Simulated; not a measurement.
# FeI2 (P-3m1): a series of runs, part 2 of 2

Earlier steps stand in the parts before.

### 3 Relaxation of cell and atoms, PBEsol+U, collinear spin, ferromagnetic start

input.yaml reads:

```yaml
crystal:
  lattice:
    - [4.04, 0.0, 0.0]
    - [-2.02, 3.4987426313, 0.0]
    - [0.0, 0.0, 6.75]
  atoms:
    - { symbol: I, position: [0.6666666667, 0.3333333333, 0.75] }
    - { symbol: I, position: [0.3333333333, 0.6666666667, 0.25] }
    - { symbol: Fe, position: [0.0, 0.0, 0.0], spin: 3.0 }
hamiltonian:
  xc: pbesol
  pseudopotentials: { kind: paw }
  hubbard: { sites: [{ species: Fe, l: d, u_eff: 2.0 }] }
magnetization:
  spin_polarized: true
kpoints:
  mp_grid: { grid: [8, 8, 4] }
scf:
  occupations: { method: fermi_dirac, width: 0.05 }
output:
  forces: true
  stress: true
  eigenvalues: true
relax:
  f_tol: 0.01
  max_steps: 40
  cell: { stress_tol: 0.05 }
```

Potentials or basis: built-in PAW.

Run with:

```
$ dft run input.yaml --threads 2 --pin off --max-ram 5632MiB --backend cpu --events-out ev --progress --plain --runs-dir out
```

Standard output:

```text
Warning: RAYON_NUM_THREADS=2 ignored (pool sized by the plan → 2); use --threads N
I: projections on atomic orbitals take those of the free atom [Kr] 4d10 5s2 5p5, of charge +0.00 (hamiltonian.pseudopotentials.projection_atoms); the dataset's partial waves leave at most 9.4e-6 of an orbital's norm unspanned inside its sphere
Fe: projections on atomic orbitals take those of the free atom [Ne] 3s2 3p6 3d6 4s2, of charge +0.00 (hamiltonian.pseudopotentials.projection_atoms); the dataset's partial waves leave at most 1.1e-6 of an orbital's norm unspanned inside its sphere
Engine: dft, x86_64-unknown-linux-gnu
Pseudopotentials: kind: paw
Pseudopotential: I, paw, valence charge 17, recommended cutoff 420 eV (normal), I.paw
[... 470 lines left out ...]
  k-point 2 ↑: bands = ["-81.7593", "-48.9146", "-47.4609", "-47.4239", "-37.4334", "-37.4332", "-37.4327", "-37.4323", "-37.4155", "-37.4143", "-37.4125", "-37.4119", "-37.4071", "-37.4066", "-6.0740", "-5.4882", "2.1438", "2.4042", "2.6724", "2.7250", "3.9417", "4.1655", "4.8145", "6.3082", "6.3448", "7.1181", "7.1284", "11.3866", "11.5471", "13.1102", "13.4051", "14.5500"]
  k-point 77 ↓: bands = ["-77.8554", "-44.4922", "-43.9247", "-43.9234", "-37.4037", "-37.4035", "-37.4034", "-37.4032", "-37.3877", "-37.3868", "-37.3864", "-37.3852", "-37.3795", "-37.3788", "-5.0731", "-4.9598", "2.3303", "2.9854", "5.1134", "5.1862", "5.1932", "5.2774", "6.6446", "7.8748", "8.6799", "8.9751", "9.8516", "10.6700", "11.8519", "12.7603", "13.7298", "15.1364"]
--- Relaxed structure (11 steps of the walk, 11 accepted, 2 SCFs on fresh bases) ---
  F+E_penalty+E_count = -19312.91694176 eV   max|allowed force component| = 3.576e-4 eV/Å   (the final SCF, on the basis selected at the relaxed cell)
  cell:  # Å, volume = 95.0474 Å³
    - [4.0119741885593925, 0.026151560158102816, -0.0004639282547908913]
    - [-1.983339178834182, 3.4352442263827396, -4.0657581468206416e-19]
    - [-0.0007751276534241716, -0.0004475201593607691, 6.8705777464153694]
  atoms:
    - { symbol: I, position: [0.6649243065882466, 0.3324621532941233, 0.7674623292615665] }
    - { symbol: I, position: [0.335075693411753, 0.6675378467058763, 0.23253767073843315] }
    - { symbol: Fe, position: [1.0181121642429912e-19, -8.263556648706414e-20, -6.853228547068866e-19] }
```

occupation_matrices:

```text
# The occupation matrices of the corrected shells as a run of the program 0.0.0 ended. An entry of
# hamiltonian.hubbard.sites starts from them by `starting_ns: <path of this file>`, where that key's refused
# combinations let it.
# Free energy -19312.916942 eV.
# projection_atom_I: [Kr] 4d10 5s2 5p5
# projection_atom_Fe: [Ne] 3s2 3p6 3d6 4s2
[... 23 lines left out ...]
  site2_d_down:
    matrix:
      - [0.037890780190428325, -0.008616235517344417, -0.004974585895340085, -0.0025252770314304965, -0.004373908121624644]
      - [-0.008616235517344417, 0.23614881824017442, -0.13683859590993833, 0.17545604638258538, -0.0423454879762476]
      - [-0.0049745858953400834, -0.13683859590993833, 0.3941564186084412, -0.2449446791961139, 0.17545604638258536]
      - [-0.0025252770314304965, 0.17545604638258538, -0.2449446791961139, 0.5643513233570556, -0.28760866307420685]
      - [-0.004373908121624649, -0.0423454879762476, 0.17545604638258536, -0.28760866307420685, 0.2322494452627321]
```

Run time: 4 min. Hardware: 2 threads of Intel Xeon 6975P-C (Granite Rapids), shared host; peak memory 2 GiB.

What came out:

- Free energy: -19312.9169 eV
- Relaxed volume: 31.68 Å³/atom
- Relaxed cell: a = 4.012 Å, b = 3.967 Å, c = 6.871 Å, α = 90.00°, β = 90.01°, γ = 119.63°
- Space group after relaxing (to 0.05 Å): C2/m (No. 12)
- Energy gained by relaxing: 35.3 meV/atom
- Ionic steps: 14
- Pressure after relaxing: 0.0 GPa
- Band gap on the k mesh: 0.74 eV, indirect (least direct gap 0.93 eV)
- Net moment: 4.00 μB per cell
- Absolute moment: 4.01 μB per cell
- Site moments: I +0.12; Fe +3.49 μB

The path:
```csv
step,energy change (eV),largest force (eV/Å),volume (Å³)
1,0.0000,0.6059,95.41
2,-0.0219,0.5153,96.50
3,-0.0677,0.0390,94.89
4,-0.0695,0.0131,94.42
5,-0.0700,0.0030,94.41
6,-0.0700,0.0005,94.79
7,-0.0700,0.0001,94.97
8,-0.0699,0.0001,94.97
9,-0.1044,0.0224,94.97
10,-0.1056,0.0335,95.19
11,-0.1059,0.0136,94.94
12,-0.1059,0.0004,95.05
13,-0.1059,0.0005,95.05
14,-0.1059,0.0005,95.05
```

Final structure:
```
I Fe
1.0
     4.01197    0.02615   -0.00046
    -1.98334    3.43524    0.00000
    -0.00078   -0.00045    6.87058
I Fe
2 1
Direct
  0.66492 0.33246 0.76746
  0.33508 0.66754 0.23254
  0.00000 0.00000 0.00000
```

Eigenvalues of the final occupation matrices:
```
  site  spin  trace               eigenvalues
site 1     1   4.98  0.99 1.00 1.00 1.00 1.00
site 1     2   1.46  0.04 0.04 0.19 0.23 0.97
```

Caveat: the magnetic or orbital state may not be the lowest; the plane-wave basis is chosen anew once the cell has moved, so the energies of steps on either side of that aren't comparable; spin-orbit coupling is left out, which moves the levels of the heavy elements; this functional lacks dispersion, which binds the layers, so the pressure and a relaxed spacing across them are unreliable; the PAW data sets come from PBE, with cores solved anew for the run's functional, which leaves a small shift of forces and pressure.

### 4 Relaxation of cell and atoms, PBEsol+U, collinear spin, ferromagnetic start

Changes to input.yaml since step 3:

```diff
@@ -12,3 +12,3 @@
   pseudopotentials: { kind: paw }
-  hubbard: { sites: [{ species: Fe, l: d, u_eff: 2.0 }] }
+  hubbard: { sites: [{ species: Fe, l: d, u_eff: 3.0 }] }
 magnetization:
```

Potentials or basis: built-in PAW.

Run with:

```
$ dft run input.yaml --threads 2 --pin off --max-ram 5632MiB --backend cpu --events-out ev --progress --plain --runs-dir out
```

Standard output:

```text
Warning: RAYON_NUM_THREADS=2 ignored (pool sized by the plan → 2); use --threads N
I: projections on atomic orbitals take those of the free atom [Kr] 4d10 5s2 5p5, of charge +0.00 (hamiltonian.pseudopotentials.projection_atoms); the dataset's partial waves leave at most 9.4e-6 of an orbital's norm unspanned inside its sphere
Fe: projections on atomic orbitals take those of the free atom [Ne] 3s2 3p6 3d6 4s2, of charge +0.00 (hamiltonian.pseudopotentials.projection_atoms); the dataset's partial waves leave at most 1.1e-6 of an orbital's norm unspanned inside its sphere
[... 7 set-up lines as earlier in the session ...]
Crystal: 3 atoms, lattice volume = 95.411 Å³
Basis set: ecut = 420 eV, 1883 PW (Γ), exchange–correlation on 60×60×96 points (8 copies of the dense FFT grid, shifted against one another)
Bands: 32, of which v1, the nominal top of the filled ones, is band 25 counted from 1 (24 counted from 0)
[... 2 set-up lines as earlier in the session ...]
Magnetic group: BNS 164.85 (UNI 1315), of the structure as read, at distance tolerance 4.6e-5 Å
k-points: 35 of 256
[... 8 set-up lines as earlier in the session ...]
Starting moments: Σ|m| = 3 μB on 1 of 3 sites
[... 2 set-up lines as earlier in the session ...]
SCF iter   1: F=—  HF=-19318.565346 eV  |F-HF|=—  |Δ(HF+E_count)|=         —  Δρ=2.29e-1 (↑6.00e-2 ↓2.29e-1)  dr2=1.15e2  dr2_m=6.78e0  M=0.522 μB ∫|m|=0.700 μB  β_m=0.30  ethr=3.10e-3  ⟨swp⟩=7.5  Hψ=9904  notcnv=0
preconditioner: auto → Kerker (q_TF=auto, 2.450 Å⁻¹)  [metal: Δε(μ)=0.047 eV  Ē_g=9.348 eV  σ=0.050 eV  W_gap=0.23  n_scr=22 (ndim 8)  ℏωp=17.8 eV  f_vac=0.065  D(μ)=2.36/eV (n_scr^D=22)]
spin=Collinear: Kerker preconditioning applied to the charge; magnetization (m = ρ↑ − ρ↓) channel mixes plain (no charge-response kernel on spin).
SCF iter   2: F=—  HF=-19314.413262 eV  |F-HF|=—  |Δ(HF+E_count)|=    4.15e0  Δρ=1.27e-1 (↑3.91e-2 ↓1.27e-1)  dr2=1.49e1  dr2_m=2.40e0  M=4.000 μB ∫|m|=4.016 μB  β_m=1.00  ethr=3.10e-3  ⟨swp⟩=4.2  Hψ=6069  notcnv=0  defer=70
[... 376 lines left out ...]
    - { symbol: I, position: [0.6648384669282585, 0.33241923346412927, 0.7672350515073387] }
    - { symbol: I, position: [0.33516153307174157, 0.6675807665358707, 0.23276494849266124] }
    - { symbol: Fe, position: [3.5782249916957634e-20, 8.733923026609596e-36, 4.2832678419180426e-20] }
--- Search for a lower minimum behind the relaxation: the rows below count on from the relaxation's ---
Stability of the state it starts from, as read at its close in the collinear treatment: not read negative (Ritz values of 1 − χ₀K, real part plus size of imaginary part, from 1.0 to 1.0, by its mixing steps under the symmetry group of the SCF that read it); its run was given moments
iter 1 solved again at ethr=6.10e-7 eV; its pass at ethr=3.10e-3 eV (dr2=3.05e-4 eV) is discarded
SCF iter   1: F=—  HF=-19312.706042 eV  |F-HF|=—  |Δ(HF+E_count)|=         —  Δρ=3.16e-7 (↑3.16e-7 ↓2.93e-7)  dr2=3.63e-10  dr2_m=2.90e-11  M=4.000 μB ∫|m|=4.008 μB  β_m=0.30  ethr=6.10e-7  ⟨swp⟩=3.1  Hψ=34865  notcnv=0
eigensolver tolerance schedule: the retry pair's looser diagonalisation over-reported the residual by 840109.80 of it (diagonalisation noise at an unbounded share of the residual, at the tolerance the schedule requests for it); recorded, not acted on — ethr = c·dr2/N_el stays at c = 1.0e-1
preconditioner: auto → Resta (q_TF=auto, 2.446 Å⁻¹)  ε∞=4.5  [insulator: Δε(μ)=1.170 eV  Ē_g=9.496 eV  σ=0.050 eV  W_gap=1.00  n_scr=22 (ndim 8)  ℏωp=17.8 eV  f_vac=0.129  D(μ)=0.00/eV (n_scr^D=0)  ε∞_Penn≈4.5]
spin=Collinear: Resta preconditioning applied to the charge; magnetization (m = ρ↑ − ρ↓) channel mixes plain (no charge-response kernel on spin).
SCF iter   2: F=—  HF=-19312.706041 eV  |F-HF|=—  |Δ(HF+E_count)|=   1.66e-7  Δρ=1.20e-7 (↑9.75e-8 ↓1.20e-7)  dr2=4.13e-11  dr2_m=3.70e-12  M=4.000 μB ∫|m|=4.008 μB  β_m=0.27  ethr=1.00e-12  ⟨swp⟩=4.8  Hψ=15573  notcnv=0
SCF iter   3: F=-19312.706041 eV  HF=-19312.706041 eV  |F-HF|=2.18e-11  |Δ(HF+E_count)|=  7.28e-12  Δρ=8.72e-8 (↑8.72e-8 ↓7.79e-8)  dr2=2.10e-11  dr2_m=2.05e-12  M=4.000 μB ∫|m|=4.008 μB  ethr=1.00e-12  ⟨swp⟩=1.0  Hψ=10612  notcnv=0
SCF 1 converged in 3 iterations: F = -19312.706041 eV  dr2 = 2.10e-11
a single-point calculation of the run's input, under the relaxation's own `scf.mixing.negative_modes` where the relaxation goes by `scf.lower_state_search: light` itself or types `scf.max_iter`, was made at the relaxed geometry, from the density of the relaxation's final state, in 3 SCF iterations in all. It converged -0.0 meV from the relaxation's final energy, with moments (0.11, 0.11, 3.55 Bohr magnetons, atom by atom), which does not count as lower, and the relaxation's result stands. No further magnetic order was relaxed to its end, and one can end lower (see `relax.adjacent_minimum`).
SCF converged after 7 iterations
Magnetization: 4.0000 μB (27.0000 up, 23.0000 down)
Absolute magnetization: 4.0083 μB (∫|ρ↑−ρ↓|, with the PAW one-centre terms)
Spin contamination: 0.0101 ħ² per cell (⟨S²⟩ above its minimum at these occupations)
Per-site moments (μB) at R_I (Å): [(0.10732732716464576, 1.160292349097664), (0.10732732716464582, 1.1602923490976638), (3.546697664298323, 1.1602923490976638)]
Free energy (F): -19312.706041 eV
Harris-Foulkes:  -19312.706041 eV  (|F-HF|=2.91e-11)
Internal energy: -19312.706041 eV  (E = F + TS)
E sigma→0 (E₀):  -19312.706041 eV
Entropy (-TS):   -0.000000 eV (-0.000 meV/atom)
Fermi energy:    7.447476 eV
--- Per-component energies (eV) ---
  E_band       = -1138.341852
  E_kinetic    = 718.474949
  E_local      = -7755.633504  (includes V_loc(G=0)·N_el)
  E_nonlocal   = 55.035830
  E_hartree    = 3697.180201
[... 22 lines left out ...]
--- Band table (eV; the first three rows and the last of 156) ---
  k-point 0 ↑: bands = ["-82.1302", "-49.3144", "-47.8115", "-47.7705", "-37.5346", "-37.5343", "-37.5338", "-37.5334", "-37.5168", "-37.5156", "-37.5139", "-37.5130", "-37.5085", "-37.5078", "-6.2732", "-5.4088", "1.3376", "1.6526", "1.8473", "1.9926", "2.9804", "3.3865", "6.1278", "6.2596", "6.2775", "6.7668", "6.7685", "10.1177", "11.0923", "13.0494", "13.3620", "14.4408"]
  k-point 1 ↑: bands = ["-82.1302", "-49.3144", "-47.8115", "-47.7705", "-37.5346", "-37.5343", "-37.5338", "-37.5334", "-37.5168", "-37.5156", "-37.5138", "-37.5131", "-37.5084", "-37.5078", "-6.2201", "-5.4873", "1.4230", "1.6535", "1.8520", "2.0034", "3.1937", "3.3869", "5.4829", "6.2031", "6.2345", "6.8171", "6.8176", "10.7163", "11.1511", "12.9728", "13.2813", "14.3903"]
  k-point 2 ↑: bands = ["-82.1302", "-49.3144", "-47.8115", "-47.7705", "-37.5345", "-37.5344", "-37.5338", "-37.5334", "-37.5167", "-37.5156", "-37.5138", "-37.5131", "-37.5083", "-37.5079", "-6.1538", "-5.5786", "1.4980", "1.6544", "1.8571", "2.0159", "3.3873", "3.6047", "4.7127", "6.1673", "6.1977", "6.8604", "6.8622", "11.1926", "11.2831", "12.9009", "13.2063", "14.3961"]
  k-point 77 ↓: bands = ["-78.1662", "-44.8130", "-44.2255", "-44.2211", "-37.5089", "-37.5087", "-37.5087", "-37.5084", "-37.4928", "-37.4920", "-37.4913", "-37.4902", "-37.4844", "-37.4838", "-5.1904", "-5.0758", "2.2404", "2.8864", "4.9517", "5.0645", "5.1066", "5.1375", "5.9626", "8.0418", "8.8440", "8.9460", "9.9077", "10.5003", "11.6973", "12.6010", "13.5768", "14.9189"]
--- Relaxed structure (10 steps of the walk, 10 accepted, 2 SCFs on fresh bases) ---
  F+E_penalty+E_count = -19312.70604146 eV   max|allowed force component| = 5.190e-4 eV/Å   (the final SCF, on the basis selected at the relaxed cell)
  cell:  # Å, volume = 96.1924 Å³
    - [4.029492227921313, 0.026792229995778367, -0.0036493195481280293]
    - [-1.9915433621602772, 3.449454288738145, -1.3010426069826053e-18]
    - [-0.006097254195501471, -0.0035202513510903515, 6.894081591833543]
  atoms:
    - { symbol: I, position: [0.6648384669282585, 0.33241923346412927, 0.7672350515073387] }
    - { symbol: I, position: [0.33516153307174157, 0.6675807665358707, 0.23276494849266124] }
    - { symbol: Fe, position: [3.5782249916957634e-20, 8.733923026609596e-36, 4.2832678419180426e-20] }
```

Run time: 4.1 min. Hardware: 2 threads of Intel Xeon 6975P-C (Granite Rapids), shared host; peak memory 2 GiB.

Results:

```
Free energy                            : -19312.7060 eV
Relaxed volume                         : 32.06 Å³/atom
Relaxed cell                           : a = 4.030 Å, b = 3.983 Å, c = 6.894 Å, α = 90.00°, β = 90.10°, γ = 119.62°
Space group after relaxing (to 0.05 Å) : C2/m (No. 12)
Energy gained by relaxing              : 30.3 meV/atom
Ionic steps                            : 13
Pressure after relaxing                : 0.0 GPa
Band gap on the k mesh                 : 1.17 eV, indirect (least direct gap 1.35 eV)
Net moment                             : 4.00 μB per cell
Absolute moment                        : 4.01 μB per cell
Site moments                           : I +0.11; Fe +3.55 μB
```

The path:
```tsv
step	energy change (eV)	largest force (eV/Å)	volume (Å³)
1	0.0000	0.5471	95.41
2	-0.0066	0.5115	97.67
3	-0.0525	0.0336	95.93
4	-0.0538	0.0117	95.61
5	-0.0542	0.0032	95.66
6	-0.0542	0.0001	96.09
7	-0.0544	0.0001	96.09
8	-0.0895	0.0141	96.09
9	-0.0908	0.0216	96.03
10	-0.0910	0.0117	95.96
11	-0.0910	0.0005	96.19
12	-0.0910	0.0005	96.19
13	-0.0910	0.0005	96.19
```

Final structure:
```cif
data_structure
_symmetry_space_group_name_H-M 'P 1'
_symmetry_Int_Tables_number 1
_cell_length_a 4.0296
_cell_length_b 3.9831
_cell_length_c 6.8941
_cell_angle_alpha 90.000
_cell_angle_beta 90.103
_cell_angle_gamma 119.619
_cell_volume 96.19
loop_
_atom_site_label
_atom_site_type_symbol
_atom_site_fract_x
_atom_site_fract_y
_atom_site_fract_z
_atom_site_occupancy
I1 I 0.66484 0.33242 0.76724 1
I2 I 0.33516 0.66758 0.23276 1
Fe1 Fe 0.00000 0.00000 0.00000 1
```

Levels at points of the mesh, in eV from the valence-band top:
Spin up:
| k point | band 23 | band 24 | band 25 | band 26 | band 27 | band 28 | band 29 | band 30 | band 31 | band 32 |
| --- | --- | --- | --- | --- | --- | --- | --- | --- | --- | --- |
| (0.00, 0.00, 0.00) | -0.73 | -0.60 | -0.58 | -0.10 | -0.09 | 3.26 | 4.23 | 6.19 | 6.50 | 7.58 |
| (0.00, 0.00, -0.50) | -2.15 | -0.69 | -0.66 | 0.00 | 0.00 | 4.33 | 4.42 | 6.04 | 6.34 | 7.53 |
| (0.00, -0.50, 0.00) | -3.15 | -2.58 | -2.12 | -0.83 | -0.27 | 3.05 | 4.76 | 5.60 | 6.65 | 7.57 |
| (0.00, -0.50, -0.50) | -3.16 | -2.01 | -1.90 | -0.66 | -0.49 | 2.81 | 4.63 | 5.37 | 6.05 | 7.46 |
| (-0.50, 0.00, 0.00) | -3.28 | -2.67 | -2.01 | -0.76 | -0.20 | 3.07 | 4.76 | 5.56 | 6.87 | 7.63 |
| (-0.50, 0.00, -0.50) | -3.28 | -1.98 | -1.88 | -0.60 | -0.42 | 2.83 | 4.65 | 5.40 | 5.95 | 7.67 |
Spin down:
```csv
k point,band 19,band 20,band 21,band 22,band 23,band 24,band 25,band 26,band 27,band 28
"(0.00, 0.00, 0.00)",-1.49,-0.96,-0.59,-0.47,-0.44,1.34,1.76,2.18,3.02,3.78
"(0.00, 0.00, -0.50)",-1.97,-1.45,-0.95,-0.55,-0.52,1.35,1.79,2.26,3.08,4.65
"(0.00, -0.50, 0.00)",-2.43,-2.06,-1.95,-1.69,-0.98,1.63,2.05,2.23,2.73,3.92
"(0.00, -0.50, -0.50)",-1.96,-1.83,-1.81,-1.74,-1.07,1.65,2.00,2.34,2.74,3.53
"(-0.50, 0.00, 0.00)",-2.49,-1.86,-1.82,-1.78,-0.87,1.17,1.98,2.22,2.75,4.20
"(-0.50, 0.00, -0.50)",-1.91,-1.80,-1.76,-1.72,-0.90,1.18,1.98,2.08,3.05,3.64
```

Eigenvalues of the final occupation matrices:
```tsv
site	spin	trace	eigenvalues
site 1	1	4.99	0.99 1.00 1.00 1.00 1.00
site 1	2	1.41	0.03 0.03 0.17 0.21 0.98
```

Caveat: the magnetic or orbital state may not be the lowest; the plane-wave basis is chosen anew once the cell has moved, so the energies of steps on either side of that aren't comparable; spin-orbit coupling is left out, which moves the levels of the heavy elements; this functional lacks dispersion, which binds the layers, so the pressure and a relaxed spacing across them are unreliable; the PAW data sets come from PBE, with cores solved anew for the run's functional, which leaves a small shift of forces and pressure. The state reached can hang on the start; a lower one may exist.

### 5 Overview

| U | gap on the mesh (eV) | pressure (GPa) | moment (μB) | relaxed volume (Å³/atom) |
| --- | --- | --- | --- | --- |
| Fe d U = 1 eV | 0.21 | 0.0 | 4.00 | 31.20 |
| Fe d U = 2 eV | 0.74 | 0.0 | 4.00 | 31.68 |
| Fe d U = 3 eV | 1.17 | 0.0 | 4.00 | 32.06 |

Alike in all rows: task relaxation of cell and atoms; level PBEsol+U; potentials or basis built-in PAW; spin collinear, ferromagnetic start; cell relaxed; k mesh 8 × 8 × 4; cutoff (eV) 420; smearing fermi-dirac 0.05 eV.

Caveats: the magnetic or orbital state may not be the lowest; the plane-wave basis is chosen anew once the cell has moved, so the energies of steps on either side of that aren't comparable; spin-orbit coupling is left out, which moves the levels of the heavy elements; this functional lacks dispersion, which binds the layers, so the pressure and a relaxed spacing across them are unreliable; the PAW data sets come from PBE, with cores solved anew for the run's functional, which leaves a small shift of forces and pressure.

Total energies depend on the potentials used, so only differences within one code and one set of settings carry meaning.
